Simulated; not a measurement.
The system is CsMg3.

```
Cs Mg
1.0
     3.75260    0.00000    0.00000
     0.00000    4.90076    0.00000
     0.00000    0.00000    8.43452
Cs Mg
1 3
Direct
  0.50000 0.00000 0.13759
  0.50000 0.50000 0.74904
  0.00000 0.50000 0.44918
  0.00000 0.00000 0.66419
```

The cell comes from a database or a generator and needn't be the stable form of this composition.

```yaml
Program: an electronic-structure code
Task: single point
Functional: PBE
Potentials_or_basis: built-in PAW
Cutoff: "420 eV (not typed: the program's choice for these potentials)"
k_mesh: 7 × 6 × 3
Occupations: fermi-dirac, width 0.05 eV
Spin: no spin polarisation
```

On this cell: pressure 0.0 GPa; largest force 0.075 eV/Å; band gap on the k mesh none (metal or under the smearing width).

The same run follows on a disturbed copy (atoms moved at random, drawn with an rms of 0.05 Å):

```
Cs Mg
1.0
     3.75260    0.00000    0.00000
     0.00000    4.90076    0.00000
     0.00000    0.00000    8.43452
Cs Mg
1 3
Direct
  0.49361 0.00577 0.13642
  0.50258 0.49906 0.74613
  0.00279 0.49678 0.45057
  0.00585 0.00411 0.66298
```

What changes?

The energy (extrapolated to zero smearing) moves by +0.7 meV/atom; pressure 0.1 GPa; largest force 0.137 eV/Å; band gap on the k mesh none (metal or under the smearing width).

Forces on the atoms (eV/Å):
```
Cs   0.009 -0.028  0.001
Mg   0.016  0.054 -0.014
Mg  -0.011  0.078 -0.075
Mg  -0.014 -0.104  0.089
```

Stress tensor (GPa, compression positive):
```
-0.43  0.00 -0.02
 0.00  0.61 -0.03
-0.02 -0.03  0.12
```

Time and hardware: of two timed runs behind this (PBE single point; inputs of 4 atoms), the shorter needed 9.5 s of wall time and the longer 18 s, on 2 threads of Intel Xeon at 2.5 GHz (Skylake/Cascade Lake). Launch command: `dft run input.yaml --threads 2 --pin off --max-ram 5120MiB --backend cpu --events-out ev --progress --plain --runs-dir out`. The hosts were shared with other jobs. The program was a development build.
